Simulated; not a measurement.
The system is CoPd.

```
Pd Co
1.0
     1.34593    0.77707    4.29392
    -1.34593    0.77707    4.29392
     0.00000   -1.55415    4.29392
Pd Co
1 1
Direct
  0.50000 0.50000 0.50000
  0.00000 0.00000 0.00000
```

The cell comes from a database or a generator and needn't be the stable form of this composition.

| Quantity | Value |
| --- | --- |
| Program | unnamed code |
| Task | single point |
| Functional | PBEsol |
| Potentials or basis | built-in PAW |
| Cutoff | 420 eV (not typed: the program's choice for these potentials) |
| k mesh | 11 × 11 × 11 |
| Occupations | fermi-dirac, width 0.05 eV |
| Spin | collinear spin, ferromagnetic start |
| Starting moments | [0.0, 2.0] μB |

On this cell: pressure -10.1 GPa; largest force under 0.003 eV/Å; net moment 2.19 μB per cell; site moments Pd +0.30; Co +1.98 μB; band gap on the k mesh none (metal or under the smearing width).

The same run follows on a disturbed copy (atoms moved at random, drawn with an rms of 0.05 Å):

```xyz
2
Lattice="1.3459 0.7771 4.2939 -1.3459 0.7771 4.2939 0.0000 -1.5541 4.2939" Properties=species:S:1:pos:R:3 pbc="T T T"
Pd   -0.0210   -0.0392    6.4278
Co   -0.0276   -0.0229   -0.0307
```

What changes?

The energy (extrapolated to zero smearing) moves by +0.6 meV/atom; pressure -10.0 GPa; largest force 0.121 eV/Å; net moment 2.19 μB per cell; site moments Pd +0.30; Co +1.98 μB; band gap on the k mesh none (metal or under the smearing width).

Forces on the atoms (eV/Å):
```
Pd  -0.011  0.027 -0.118
Co   0.011 -0.027  0.118
```

Stress tensor (GPa, compression positive):
```
-10.49  -0.01   0.02
 -0.01 -10.52  -0.02
  0.02  -0.02  -9.09
```

Caveats: the PAW data sets come from PBE, with cores solved anew for the run's functional, which leaves a small shift of forces and pressure.

Time and hardware: of two timed runs behind this (PBEsol single point; inputs of 2 atoms), the shorter took 14 s of wall time and the longer 1.7 min, on one thread of Intel Xeon at 2.3 GHz. Launch command: `dft run input.yaml --threads 1 --pin off --max-ram 3584MiB --backend cpu --events-out ev --progress --plain --runs-dir out`. The hosts were shared, so the times are rough. The program was a development build.
